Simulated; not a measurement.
A crystal relaxed with r2SCAN has space group P2_1/c (No. 14) and a = 4.972 Å, b = 5.035 Å, c = 5.186 Å, β = 99.6°.

```csv
atom,site,x,y,z
Xx,4e,0.2930,0.4547,0.7161
N,4e,0.4443,0.7440,0.9789
O,4e,0.0622,0.3258,0.3470
```

With r2SCAN the valence top lies at Γ–Z (0.67 of the way from Γ) and the conduction bottom at Y₂, 2.34 eV higher; the smallest vertical gap, at Γ, is 2.58 eV. HSE06 gives an indirect gap of 3.14 eV, from Γ–Z (0.67 of the way from Γ) to Y₂; the least direct gap is 3.38 eV at Y₂. With PBE the valence top lies at Γ–Z (0.67 of the way from Γ) and the conduction bottom at Y₂, 1.98 eV higher; the smallest vertical gap, at Y₂, is 2.22 eV. Meshes: r2SCAN 6×6×6, HSE06 4×4×4, PBE 6×6×6. r2SCAN's ε∞ is a tensor with principal values 7.1, 7.9, 8.7.

Question: Which element is Xx?
A. V
B. Sb
C. Ta
D. Nb

Answer: C. Xx is Ta: TaNO (P2_1/c) from a database structure. Ta is surrounded by 3 O at 2.01–2.16 Å and 4 N at 2.05–2.17 Å; N is surrounded by 4 Ta at 2.05–2.17 Å; O is surrounded by 3 Ta at 2.01–2.16 Å.

Calculated for a static, non-magnetic cell.

Spin-orbit coupling is left out, which matters wherever the heavy atoms make up the band edges.

Where an edge lies off the special points, it is a point of the mesh or the k point where a search put PBE's edge or least direct gap, reused for the other functionals, whose own edges may lie a little apart.

The meshes of the hybrids are coarse, so their gaps aren't converged to the digits shown.

For a response run the program warns that the ground state's bands aren't all converged, so ε∞ carries an extra error.

Time and hardware: 7 timed runs behind this (inputs of 12 atoms) needed 9.2 s to 2.1 min of wall time each (median 40 s), on one NVIDIA H100 GPU, with 2 threads of AMD EPYC 7R13 (Zen 3). For example: PBE band structure, 9.2 s; r2SCAN single point, 11 s; r2SCAN relaxation, 38 s; PBE relaxation, 40 s; HSE06 single point, 1.8 min. The times give a sense of scale, and aren't a controlled comparison. The hosts were shared, and the program was a development build.
